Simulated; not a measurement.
Ga2Cu:

```
CELL_PARAMETERS angstrom
2.83000 0.00000 0.00000
0.00000 2.83000 0.00000
0.00000 0.00000 5.83900
ATOMIC_POSITIONS crystal
Ga 0.50000 0.50000 0.70500
Ga 0.50000 0.50000 0.29500
Cu 0.00000 0.00000 0.00000
```

| Quantity | Value |
| --- | --- |
| Program | unnamed code |
| Task | relaxation of cell and atoms |
| Functional | PBE |
| Potentials or basis | built-in PAW |
| Cutoff | 420 eV (not typed: the program's choice for these potentials) |
| k mesh | 9 × 9 × 5 |
| Occupations | fermi-dirac, width 0.05 eV |
| Spin | no spin polarisation |

At the start: volume 15.59 Å³/atom.

Problem. Where does the relaxation end?

Solution. It ends after 5 steps and the volume is 15.93 Å³/atom (+2.2 %); space group P4/mmm (No. 123, to 0.05 Å).

Step by step:
```
step  energy change (eV)  largest force (eV/Å)  volume (Å³)
   1              0.0000                0.9376        46.76
   2             -0.0555                0.3501        47.44
   3             -0.0649                0.0470        47.70
   4             -0.0652                0.0016        47.78
   5             -0.0656                0.0016        47.78
```

Final structure:
```xyz
3
Lattice="2.8718 0.0000 0.0000 0.0000 2.8718 0.0000 0.0000 0.0000 5.7939" Properties=species:S:1:pos:R:3 pbc="T T T"
Ga    1.4359    1.4359    4.1593
Ga    1.4359    1.4359    1.6346
Cu    0.0000    0.0000    0.0000
```

Caveat: the plane-wave basis is chosen anew once the cell has moved, so the energies of steps on either side of that aren't comparable.

Cost: the PBE cell relaxation behind this (3 atoms in its input) needed 11 s (wall time) on 2 threads of Arm Neoverse V1, with a peak memory of 0.37 GiB. Command: `dft run input.yaml --threads 2 --pin off --max-ram 5632MiB --backend cpu --events-out ev --progress --plain --runs-dir out`. The host was shared with other jobs. The program was a development build.
